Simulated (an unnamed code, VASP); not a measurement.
# InAs: VASP beside the unnamed code

Wanted: the spread between two codes on one cell, functional and k mesh. The cell is taken from a series of runs on this material, whose earlier steps may have relaxed, scaled, displaced or heated it; both programs get it as it stands.

Calculated with the unnamed code; plane waves, with VASP 6.6.1 beside it; PBEsol.

### Step 1. The starting structure

The structure is tetragonal, space group I-4m2 (No. 119). The conventional cell has a = 4.433 Å, b = 4.433 Å, c = 5.876 Å, α = 90.00°, β = 90.00°, γ = 90.00°. Nearest to As lie 4 In at 2.66 Å. Nearest to In lie 4 As at 2.66 Å. Farther neighbours are not listed.

As a file:

```cif
data_structure
_symmetry_space_group_name_H-M 'I-4m2'
_symmetry_Int_Tables_number 119
_cell_length_a 4.4333
_cell_length_b 4.4333
_cell_length_c 5.8764
_cell_angle_alpha 90.000
_cell_angle_beta 90.000
_cell_angle_gamma 90.000
_cell_volume 115.50
loop_
_atom_site_label
_atom_site_type_symbol
_atom_site_symmetry_multiplicity
_atom_site_Wyckoff_symbol
_atom_site_fract_x
_atom_site_fract_y
_atom_site_fract_z
_atom_site_occupancy
As1 As 2 d 0.50000 0.00000 0.25000 1
In1 In 2 a 0.00000 0.00000 0.00000 1
```

### Step 2. VASP: zone-centre phonons, PBEsol

Second derivatives magnify differences that forces hide, and they need a tight electronic threshold.

Lines of VASP's logs that name or quote its potential files are left out.

The input, INCAR:

```
SYSTEM = InAs
PREC = Accurate
ENCUT = 500
EDIFF = 1E-08
NELM = 120
ISMEAR = 1
SIGMA = 0.2
LREAL = .FALSE.
ALGO = Normal
GGA = PS
NBANDS = 15
LORBIT = 11
LWAVE = .FALSE.
LCHARG = .FALSE.
ISIF = 2
IBRION = 8
LASPH = .TRUE.
GGA_COMPAT = .FALSE.
EFERMI = MIDGAP
KPAR = 2
```

The input, POSCAR:

```
InAs
1.0
    0.0000000000      3.1348459088      2.9381791636
    3.1348459088      0.0000000000      2.9381791636
    3.1348459088      3.1348459088      0.0000000000
As In
1 1
Direct
    0.7500000000      0.7500000000      0.7500000000
    0.0000000000      0.0000000000      0.0000000000
```

The input, KPOINTS:

```
Automatic mesh
0
Gamma
12 12 12
0 0 0
```

PAW data sets: As and In_d (PBE family, release 64).

On the command line:

```console
$ mpirun -np 2 vasp_std
```

Numbers of over 12 decimals in the logs are rounded to 6 here.

Log:

```text
[banner, memory and clock lines left out]
running    2 mpi-ranks, on    1 nodes
 distrk:  each k-point on    1 cores,    2 groups
 distr:  one band on    1 cores,    1 groups

 POSCAR found type information on POSCAR AsIn
 POSCAR found :  2 types and       2 ions
|                                                                             |
|               ----> ADVICE to this user running VASP <----                  |
|                                                                             |
|     You enforced a specific xc type in the INCAR file but a different       |
|     [... a line on the potential file left out ...]
|     I HOPE YOU KNOW WHAT YOU ARE DOING!                                     |
|                                                                             |

 LDA part: xc-table for (Slater+PW92), standard interpolation
 POSCAR, INCAR and KPOINTS ok, starting setup
 FFT: planning ... GRIDC
 FFT: planning ... GRID_SOFT
 FFT: planning ... GRID
 WAVECAR not read
 entering main loop
       N       E                     dE             d eps       ncg     rms          rms(c)
DAV:   1     0.111690194089E+03    0.11169E+03   -0.81785E+03  4904   0.125E+03
DAV:   2    -0.100442413747E+01   -0.11269E+03   -0.10828E+03  5240   0.296E+02
DAV:   3    -0.855032940643E+01   -0.75459E+01   -0.75039E+01  6346   0.786E+01
DAV:   4    -0.874419400990E+01   -0.19386E+00   -0.19380E+00  5907   0.143E+01
DAV:   5    -0.875325380823E+01   -0.90598E-02   -0.90596E-02  7487   0.264E+00    0.413E+00
DAV:   6    -0.849934022213E+01    0.25391E+00   -0.40068E-01  7752   0.115E+01    0.225E+00
DAV:   7    -0.847103117835E+01    0.28309E-01   -0.10282E-01  6795   0.319E+00    0.667E-01
DAV:   8    -0.846950482827E+01    0.15264E-02   -0.11661E-02  6396   0.129E+00    0.172E-01
DAV:   9    -0.846975548984E+01   -0.25066E-03   -0.85973E-04  6255   0.291E-01    0.995E-02
DAV:  10    -0.846981494861E+01   -0.59459E-04   -0.11021E-04  7746   0.141E-01    0.606E-02
DAV:  11    -0.846983327172E+01   -0.18323E-04   -0.51962E-05  5800   0.969E-02    0.445E-02
DAV:  12    -0.846983344507E+01   -0.17335E-06   -0.50972E-06  5485   0.228E-02    0.871E-03
DAV:  13    -0.846983354888E+01   -0.10381E-06   -0.10694E-06  6633   0.618E-03    0.415E-03
DAV:  14    -0.846983354539E+01    0.34941E-08   -0.56771E-08  5919   0.235E-03
   1 F= -.84698335E+01 E0= -.84700013E+01  d E =0.503386E-03
 Linear response reoptimize wavefunctions to high precision
DAV:   1    -0.846983359367E+01   -0.48285E-07   -0.32737E-09  6226   0.831E-04
DAV:   2    -0.846983359369E+01   -0.13870E-10   -0.37888E-10  3719   0.154E-04
 Linear response DOF=           4
 Linear response progress:
  Degree of freedom:   1/  4
       N       E                     dE             d eps       ncg     rms          rms(c)
RMM:   1    -0.468944552331E-01   -0.46894E-01    0.64439E-02 29323   0.149E+00
RMM:   2    -0.443708479413E-01    0.25236E-02    0.16182E-03 22330   0.551E-01    0.104E-01
RMM:   3    -0.450667090781E-01   -0.69586E-03   -0.17753E-03 26451   0.232E-01    0.456E-02
RMM:   4    -0.452692294788E-01   -0.20252E-03   -0.14095E-04 26831   0.778E-02    0.113E-02
RMM:   5    -0.453078755768E-01   -0.38646E-04   -0.16856E-05 27709   0.311E-02    0.535E-03
RMM:   6    -0.452934241009E-01    0.14451E-04   -0.19960E-06 26729   0.864E-03    0.153E-03
RMM:   7    -0.452915221507E-01    0.19020E-05   -0.13397E-07 29094   0.254E-03    0.967E-04
RMM:   8    -0.452923983989E-01   -0.87625E-06   -0.30837E-08 27083   0.114E-03    0.462E-04
RMM:   9    -0.452930071416E-01   -0.60874E-06   -0.35923E-09 27640   0.398E-04    0.833E-05
RMM:  10    -0.452930261132E-01   -0.18972E-07    0.71044E-08 30017   0.159E-04    0.559E-05
RMM:  11    -0.452930321542E-01   -0.60409E-08   -0.15578E-08 28811   0.604E-05    0.116E-05
 first order change of Fermi-energy   0.20438E-03
 force on displaced ion       1 direction 1 :  -6.832  -0.000  -0.000
 Linear response progress:
  Degree of freedom:   2/  4
       N       E                     dE             d eps       ncg     rms          rms(c)
RMM:   1    -0.462344571224E-01   -0.46234E-01    0.65128E-02 17093   0.144E+00
RMM:   2    -0.443004116385E-01    0.19340E-02    0.10260E-03 13293   0.527E-01    0.960E-02
RMM:   3    -0.448790344543E-01   -0.57862E-03   -0.16642E-03 15445   0.216E-01    0.427E-02
RMM:   4    -0.450503818798E-01   -0.17135E-03   -0.12269E-04 15617   0.727E-02    0.108E-02
RMM:   5    -0.450911070932E-01   -0.40725E-04   -0.16078E-05 15843   0.307E-02    0.435E-03
RMM:   6    -0.450796476091E-01    0.11459E-04   -0.17529E-06 15627   0.808E-03    0.145E-03
RMM:   7    -0.450764843787E-01    0.31632E-05   -0.14380E-07 16882   0.239E-03    0.776E-04
RMM:   8    -0.450772996224E-01   -0.81524E-06   -0.49034E-08 15620   0.103E-03    0.306E-04
RMM:   9    -0.450777385567E-01   -0.43893E-06    0.48468E-09 16641   0.319E-04    0.864E-05
RMM:  10    -0.450777836998E-01   -0.45143E-07    0.40081E-08 17339   0.127E-04    0.344E-05
RMM:  11    -0.450777931847E-01   -0.94850E-08   -0.44514E-08 16838   0.491E-05    0.903E-06
 first order change of Fermi-energy   0.97612E-03
 force on displaced ion       1 direction 3 :  -0.000  -0.000  -6.642
 Linear response progress:
  Degree of freedom:   3/  4
       N       E                     dE             d eps       ncg     rms          rms(c)
RMM:   1    -0.233761028745E+00   -0.23376E+00   -0.10774E-01 19304   0.479E+00
RMM:   2    -0.236194349410E+00   -0.24333E-02   -0.12770E-02 24301   0.101E+00    0.768E-02
RMM:   3    -0.236086653941E+00    0.10770E-03   -0.14749E-03 26379   0.312E-01    0.378E-02
RMM:   4    -0.235870113372E+00    0.21654E-03   -0.14130E-04 27192   0.105E-01    0.211E-02
RMM:   5    -0.235806988397E+00    0.63125E-04   -0.24425E-05 28126   0.390E-02    0.754E-03
RMM:   6    -0.235800903437E+00    0.60850E-05   -0.30573E-06 27976   0.134E-02    0.184E-03
RMM:   7    -0.235812095497E+00   -0.11192E-04   -0.18588E-07 29074   0.401E-03    0.820E-04
RMM:   8    -0.235811573871E+00    0.52163E-06    0.20172E-07 28484   0.172E-03    0.456E-04
RMM:   9    -0.235811466117E+00    0.10775E-06   -0.34986E-08 29029   0.748E-04    0.565E-05
RMM:  10    -0.235811399041E+00    0.67076E-07    0.32330E-07 30623   0.322E-04    0.507E-05
RMM:  11    -0.235811406723E+00   -0.76819E-08    0.14279E-07 30181   0.152E-04    0.314E-05
RMM:  12    -0.235811400374E+00    0.63488E-08    0.10597E-07 30226   0.846E-05    0.916E-06
RMM:  13    -0.235811445055E+00   -0.44681E-07    0.56677E-08 28738   0.531E-05    0.657E-06
RMM:  14    -0.235811446350E+00   -0.12946E-08    0.26372E-08 30082   0.338E-05    0.173E-06
 first order change of Fermi-energy  -0.34411E-04
 force on displaced ion       2 direction 1 :  -6.843   0.000  -0.000
 Linear response progress:
  Degree of freedom:   4/  4
       N       E                     dE             d eps       ncg     rms          rms(c)
RMM:   1    -0.233355102900E+00   -0.23336E+00   -0.99928E-02 11352   0.484E+00
RMM:   2    -0.235877959616E+00   -0.25229E-02   -0.12099E-02 14200   0.993E-01    0.728E-02
RMM:   3    -0.235759882465E+00    0.11808E-03   -0.13955E-03 15509   0.302E-01    0.348E-02
RMM:   4    -0.235517704197E+00    0.24218E-03   -0.12358E-04 15799   0.984E-02    0.190E-02
RMM:   5    -0.235436501717E+00    0.81202E-04   -0.21519E-05 16353   0.371E-02    0.700E-03
RMM:   6    -0.235425416108E+00    0.11086E-04   -0.26821E-06 16272   0.122E-02    0.179E-03
RMM:   7    -0.235436349074E+00   -0.10933E-04   -0.35709E-07 16922   0.363E-03    0.787E-04
RMM:   8    -0.235436469848E+00   -0.12077E-06   -0.92685E-08 16587   0.151E-03    0.394E-04
RMM:   9    -0.235436752034E+00   -0.28219E-06    0.38646E-08 17283   0.625E-04    0.111E-04
RMM:  10    -0.235436646923E+00    0.10511E-06    0.15966E-07 17396   0.254E-04    0.268E-05
RMM:  11    -0.235436646854E+00    0.68728E-10    0.66813E-08 17894   0.123E-04    0.110E-05
 first order change of Fermi-energy  -0.35840E-04
 force on displaced ion       2 direction 3 :   0.000   0.000  -6.656
 Linear response finished
```

OUTCAR, selected parts (step 2):

```text
ion  position               nearest neighbor table
   1  0.750  0.750  0.750-   2 2.66   2 2.66   2 2.66   2 2.66
   2  0.000  0.000  0.000-   1 2.66   1 2.66   1 2.66   1 2.66

  LATTYP: Found a body centered tetragonal cell.
 ALAT       =     4.4333416002
 C/A-ratio  =     1.3254918879

 Subroutine GETGRP returns: Found  8 space group operations
 (whereof  8 operations were pure point group operations)

The static configuration has the point symmetry D_2d.

 Found    163 irreducible k-points:

   k-points           NKPTS =    163   k-points in BZ     NKDIM =    163   number of bands    NBANDS=     15

   dimension x,y,z NGX =    32 NGY =   32 NGZ =   32
   dimension x,y,z NGXF=    64 NGYF=   64 NGZF=   64

   ENCUT  =  500.0 eV  36.75 Ry    6.06 a.u.   7.83  7.83  8.08*2*pi/ulx,y,z

   NELECT =      18.0000    total number of electrons

 k-points in reciprocal lattice and weights: Automatic mesh
   0.00000000  0.00000000  0.00000000       0.001
   0.08333333 -0.00000000  0.00000000       0.005
   0.16666667  0.00000000  0.00000000       0.005
   0.25000000 -0.00000000  0.00000000       0.005
   0.33333333 -0.00000000  0.00000000       0.005
   0.41666667 -0.00000000  0.00000000       0.005
   0.50000000 -0.00000000  0.00000000       0.002
   0.08333333  0.08333333  0.00000000       0.001
   0.16666667  0.08333333  0.00000000       0.005
[...]
-0.33333333  0.16666667  0.50000000       0.002
  -0.25000000  0.25000000  0.50000000       0.001

 average (electrostatic) potential at core
       1 -49.8975       2 -96.8092

  Total       -0.6897669     -0.6897669      0.0241664      0.0000000      0.0000000      0.0000000
  in kB      -19.1369309    -19.1369309      0.6704743      0.0000000      0.0000000      0.0000000
  external PRESSURE =     -12.5344625 kB  Pullay stress =       0.0000000 kB

  energy-cutoff  :      500.00
  volume of cell :       57.75
      direct lattice vectors                 reciprocal lattice vectors
     0.000000000  3.134845909  2.938179164    -0.159497473  0.159497473  0.170173421
     3.134845909  0.000000000  2.938179164     0.159497473 -0.159497473  0.170173421
     3.134845909  3.134845909  0.000000000     0.159497473  0.159497473 -0.170173421

 POSITION                                       TOTAL-FORCE (eV/Angst)
 -----------------------------------------------------------------------------------
      4.70227      4.70227      4.40727        -0.000000     -0.000000      0.000000
      0.00000      0.00000      0.00000         0.000000      0.000000     -0.000000
 -----------------------------------------------------------------------------------
    total drift:                               -0.000000     -0.000000      0.000000

 Eigenvectors and eigenvalues of the dynamical matrix
 ----------------------------------------------------

   1 f  =    6.070685 THz    38.143239 2PiTHz  202.496256 cm-1    25.106325 meV
             X         Y         Z           dx          dy          dz
      4.702269  4.702269  4.407269     0.777659    0.000000    0.000000
      0.000000  0.000000  0.000000    -0.628687    0.000000    0.000000

   2 f  =    6.070685 THz    38.143239 2PiTHz  202.496256 cm-1    25.106325 meV
             X         Y         Z           dx          dy          dz
      4.702269  4.702269  4.407269    -0.000000   -0.777659    0.000000
      0.000000  0.000000  0.000000    -0.000000    0.628687    0.000000

   3 f  =    5.986023 THz    37.611291 2PiTHz  199.672233 cm-1    24.756191 meV
             X         Y         Z           dx          dy          dz
      4.702269  4.702269  4.407269     0.000000    0.000000    0.777578
      0.000000  0.000000  0.000000     0.000000    0.000000   -0.628786

   4 f/i=    0.002386 THz     0.014993 2PiTHz    0.079597 cm-1     0.009869 meV
             X         Y         Z           dx          dy          dz
      4.702269  4.702269  4.407269     0.328100    0.536281    0.000000
      0.000000  0.000000  0.000000     0.405846    0.663357    0.000000

   5 f/i=    0.002386 THz     0.014993 2PiTHz    0.079597 cm-1     0.009869 meV
             X         Y         Z           dx          dy          dz
      4.702269  4.702269  4.407269    -0.536281    0.328100    0.000000
      0.000000  0.000000  0.000000    -0.663357    0.405846    0.000000

   6 f/i=    0.003120 THz     0.019604 2PiTHz    0.104075 cm-1     0.012904 meV
             X         Y         Z           dx          dy          dz
      4.702269  4.702269  4.407269     0.000000    0.000000   -0.628786
      0.000000  0.000000  0.000000     0.000000    0.000000   -0.777578

 ELASTIC MODULI CONTR FROM IONIC RELAXATION (kBar)
 Direction    XX          YY          ZZ          XY          YZ          ZX
 --------------------------------------------------------------------------------
 XX           0.0000      0.0000      0.0000      0.0000      0.0000      0.0000
 YY           0.0000      0.0000      0.0000      0.0000      0.0000      0.0000
 ZZ           0.0000      0.0000      0.0000      0.0000      0.0000      0.0000
 XY           0.0000      0.0000      0.0000   -166.5783     -0.0000      0.0000
 YZ           0.0000      0.0000      0.0000     -0.0000   -172.6145      0.0000
 ZX           0.0000      0.0000      0.0000      0.0000      0.0000   -154.0914
 --------------------------------------------------------------------------------
```

The gap is under twice the smearing width, so the edge states are partly filled and the run can't tell a small gap from a semimetal. Methfessel-Paxton smearing is not meant for a cell with a gap.

(Continued in part 2 of 2.)

[Lines on the potential files, build, host, timing and source positions are cut from VASP's logs without a mark.]

[Logs are printed without paths, hosts, clocks, repeated set-up lines and the standing remarks that a program may print on its own settings, such as how far it seeks lower states.]

[Hosts, paths, dates, database ids (printed as entryN), source tags and the programs' standing remarks are cut or masked in the printed files.]

[VASP runs that did not converge can be left out without a line of their own.]
